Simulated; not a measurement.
**Where the states of LaOF lie**

```
CELL_PARAMETERS angstrom
4.08470 0.00000 0.00000
0.00000 4.08470 0.00000
0.00000 0.00000 5.82950
ATOMIC_POSITIONS crystal
La 0.50000 0.00000 0.78490
La 0.00000 0.50000 0.21510
O 0.00000 0.00000 0.00000
O 0.50000 0.50000 0.00000
F 0.00000 0.00000 0.50000
F 0.50000 0.50000 0.50000
```

Conventional cell: a = 4.085 Å, b = 4.085 Å, c = 5.830 Å, α = 90.00°, β = 90.00°, γ = 90.00°. La (atom 1) has 4 O at 2.40 Å and 4 F at 2.63 Å as nearest neighbours. O (atom 3) has 4 La at 2.40 Å as nearest neighbours. F (atom 5) has 4 La at 2.63 Å and 4 F at 2.89 Å and 2 O at 2.91 Å as nearest neighbours.

The cell is COD entry 7037053, as deposited and not checked against the literature; nothing was relaxed.

No spin–orbit coupling, which matters for the heavy atoms here.

Computed with DFT, PBE, all-electron LAPW, scalar-relativistic.

Settings: a Γ-centred 6×6×4 k mesh, Fermi–Dirac smearing of 0.02 eV, basis error target 1 meV/atom, no spin polarisation.

States per eV and cell, averaged over 0.4 eV, from -4.3 to -0.1 eV, with energies (bin centres) from the valence-band top; empty bins are left out. The partial columns, the largest 5 alone, are projections on Löwdin-orthogonalised atomic shells (those that the program's projection atoms carry: the occupied ones and, for some elements, an empty d or f shell; other empty shells have no column), summed over atoms of an element. Weights on diffuse s and p shells depend on that basis and aren't pure angular character.

```json
{"E (eV)": "-4.2", "total": "1.86", "F 2p": "1.50", "O 2p": "0.07", "La 5d": "0.22", "La 5p": "0.03", "La 4f": "0.01"}
{"E (eV)": "-3.8", "total": "10.38", "F 2p": "8.56", "O 2p": "0.37", "La 5d": "1.06", "La 5p": "0.16", "La 4f": "0.06"}
{"E (eV)": "-3.4", "total": "9.54", "F 2p": "8.31", "O 2p": "0.29", "La 5d": "0.53", "La 5p": "0.13", "La 4f": "0.07"}
{"E (eV)": "-3.0", "total": "6.59", "F 2p": "5.97", "O 2p": "0.18", "La 5d": "0.26", "La 5p": "0.03", "La 4f": "0.05"}
{"E (eV)": "-2.6", "total": "1.62", "F 2p": "1.53", "O 2p": "0.02", "La 5d": "0.04", "La 5p": "0.00", "La 4f": "0.01"}
{"E (eV)": "-1.8", "total": "1.09", "F 2p": "0.04", "O 2p": "0.75", "La 5d": "0.20", "La 5p": "0.04", "La 4f": "0.02"}
{"E (eV)": "-1.4", "total": "11.39", "F 2p": "0.84", "O 2p": "7.80", "La 5d": "1.76", "La 5p": "0.52", "La 4f": "0.25"}
{"E (eV)": "-1.0", "total": "7.52", "F 2p": "0.49", "O 2p": "5.59", "La 5d": "0.87", "La 5p": "0.17", "La 4f": "0.28"}
{"E (eV)": "-0.6", "total": "4.55", "F 2p": "0.17", "O 2p": "3.64", "La 5d": "0.33", "La 5p": "0.10", "La 4f": "0.20"}
{"E (eV)": "-0.2", "total": "5.45", "F 2p": "0.10", "O 2p": "4.65", "La 5d": "0.21", "La 5p": "0.13", "La 4f": "0.25"}
```

(1) Which of the resolved shells contributes most in the top eV of the valence band?

## Answers

(1) O 2p, with 82 % of all states there; La 5d follows with 6 %.

Cost: the run behind this (6 atoms in its input) took 29 s of wall time on 2 threads (processor not recorded). The program was a development build.
